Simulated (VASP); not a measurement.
A calculation with VASP 6.6.1 of Ta2C (ASE script, structure from a POSCAR):

File run.py:

```python
from ase.calculators.vasp import Vasp
from ase.dft.bandgap import bandgap
from ase.io import read

atoms = read('POSCAR')
calc = Vasp(
    directory='calc',
    xc='rpbe',
    pp='PBE',
    setups='recommended',
    prec='Accurate',
    encut=520,
    ediff=1e-06,
    ismear=0,
    sigma=0.1,
    lreal=False,
    lasph=True,
    nelm=100,
    algo='Normal',
    isif=2,
    lwave=False,
    lcharg=False,
    kpts=[10, 10, 6],
    gamma=True,
)
atoms.calc = calc

print('energy (eV):', atoms.get_potential_energy())
print('free energy (eV):', atoms.get_potential_energy(force_consistent=True))
print('forces (eV/A):')
print(atoms.get_forces())
print('stress (eV/A^3, Voigt):', atoms.get_stress())
print('Fermi level (eV):', calc.get_fermi_level())
gap, top, bottom = bandgap(calc)
print('band gap (eV):', gap, 'from (spin, k, band)', top, 'to', bottom)
```

POSCAR

```
Ta2C
1.0
    3.1059000000      0.0000000000      0.0000000000
   -1.5529500000      2.6897883016      0.0000000000
    0.0000000000      0.0000000000      4.9464000000
Ta C
2 1
Direct
    0.6666666667      0.3333333333      0.7479900000
    0.3333333333      0.6666666667      0.2520100000
    0.0000000000      0.0000000000      0.0000000000
```

Potentials or basis: VASP PAW PBE potentials, release 64 (Ta_pv, C).

Launch:

```bash
$ python run.py
```

Problem. Write the same calculation in another form: native input, structure from a POSCAR.

Solution. As run:

INCAR

```
ALGO = Normal
EDIFF = 1E-6
ENCUT = 520
GGA = RP
ISIF = 2
ISMEAR = 0
LASPH = T
LCHARG = F
LREAL = F
LWAVE = F
NELM = 80
PREC = Accurate
SIGMA = 0.1
```

Contents of KPOINTS:

```
k-points
0
Gamma
  10 10 6
```

POSCAR

```
Ta2C
1.0
    3.1059000000      0.0000000000      0.0000000000
   -1.5529500000      2.6897883016      0.0000000000
    0.0000000000      0.0000000000      4.9464000000
Ta C
2 1
Cartesian
    1.5529500002      0.8965961004      3.6998577360
   -0.0000000002      1.7931922012      1.2465422640
    0.0000000000      0.0000000000      0.0000000000
```

Potentials or basis: VASP PAW PBE potentials, release 64 (Ta_pv, C).

Command:

```console
$ cat potpaw_PBE.64/Ta_pv/POTCAR potpaw_PBE.64/C/POTCAR > POTCAR
$ mpirun -np 1 vasp_std > vasp.out
```

Both were run:

|  | ASE script, structure from a POSCAR | native input, structure from a POSCAR |
| --- | --- | --- |
| Pressure | 8.1 GPa | 8.1 GPa |
| Largest force | 0.319 eV/Å | 0.319 eV/Å |
| Band gap on the k mesh | none (metal or under the smearing width) | none (metal or under the smearing width) |

Keys that steer only the numerical path or the files written may differ.

Caveat: the PAW data sets were made with another functional, which shifts forces and pressure a little.

Run times: of two timed runs behind this (RPBE single point; inputs of 3 atoms), the shorter took 20 s of wall time and the longer 21 s, on one MPI rank of Intel Xeon 6975P-C (Granite Rapids). The hosts were shared with other jobs, which can slow a run.
